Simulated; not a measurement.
**MnSe across functionals**

```
Mn Se
1.0
     0.00000    2.72400    2.72400
     2.72400    0.00000    2.72400
     2.72400    2.72400    0.00000
Mn Se
1 1
Direct
  0.00000 0.00000 0.00000
  0.50000 0.50000 0.50000
```

Atom numbers follow the list: Mn1, Se2.

The cell is COD entry 9008676, as deposited and not checked against the literature; nothing was relaxed. It is an old determination, and later ones may differ.

Other magnetic orders may lie lower; this is the state that the run reached.

One fixed cell is solved with several functionals by PAW with the default files, scalar-relativistically. A positive pressure means that the functional wants a larger cell.

The PAW files were made with PBE; their cores are remade for each functional.

The runs use a Γ-centred 10×10×10 k mesh, Fermi–Dirac smearing of 0.05 eV, cutoff 420 eV, spin-polarised from start moments Mn1 4 μB.

Cutoffs: PBE 420 eV, LDA 420 eV, PBEsol 420 eV, r²SCAN 500 eV.

One of the runs gave P (GPa) = -5.21, spin moment on Mn1 (μB) = 4.27, lowest spin-up level at Γ above −25 eV, from the valence-band top or, without a gap, the Fermi level (eV) = -14.50. Which setting was it?
A. PBEsol
B. PBE
C. LDA
D. r²SCAN

A. The full set:
```
setting  P (GPa)  spin moment on Mn1 (μB)  lowest spin-up level at Γ above −25 eV, from the valence-band top or, without a gap, the Fermi level (eV)
    PBE    -1.41                     4.29                                                                                                     -14.49
    LDA    -8.72                     4.18                                                                                                     -14.48
 PBEsol    -5.21                     4.27                                                                                                     -14.50
 r²SCAN     0.81                     4.52                                                                                                     -15.13
```

Cost: 4 timed runs behind this (inputs of 2 atoms) took 12 to 26 s of wall time each, on one thread (processor not recorded). The program was a development build.
